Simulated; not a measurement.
Theory: DFT PBE, scalar-relativistic, plane waves, PAW.

Plane waves to 420 eV, a k mesh through Γ of 8×8×8 on the computed 4-atom cell and Gaussian smearing (0.10 eV); no spin polarisation.

```yaml
crystal:
  lattice:
    - [0.11095, 4.08900, 4.18484]
    - [4.14774, 0.16228, 4.13351]
    - [4.19495, 4.08488, 0.11506]
  atoms:
    - { symbol: Ca, position: [0.49967, 0.49595, 0.50782] }
    - { symbol: Ca, position: [0.25373, 0.27362, 0.24025] }
    - { symbol: Ca, position: [0.75949, 0.74757, 0.73616] }
    - { symbol: Mg, position: [0.98711, 0.98287, 0.01577] }
```

(1) Is this geometry at equilibrium? Which atom feels the largest force?

(2) Give all forces and the stress.

Results:

(1) It isn't. Atom 2 (Ca) feels (-0.09, 0.20, -0.38) eV/Å, 0.440 eV/Å in size.

(2)
```csv
atom,Fx,Fy,Fz
Ca1,-0.068,-0.146,0.291
Ca2,-0.092,0.204,-0.378
Ca3,0.153,0.076,-0.257
Mg4,0.007,-0.134,0.345
```
Stress (GPa, compression positive):
```
 1.72 -0.49 -0.29
-0.49  1.57 -0.45
-0.29 -0.45  1.51
```

Cost: the PBE single point behind this (4 atoms in its input) took 46 s of wall time on one thread (processor not recorded). The program was a development build.
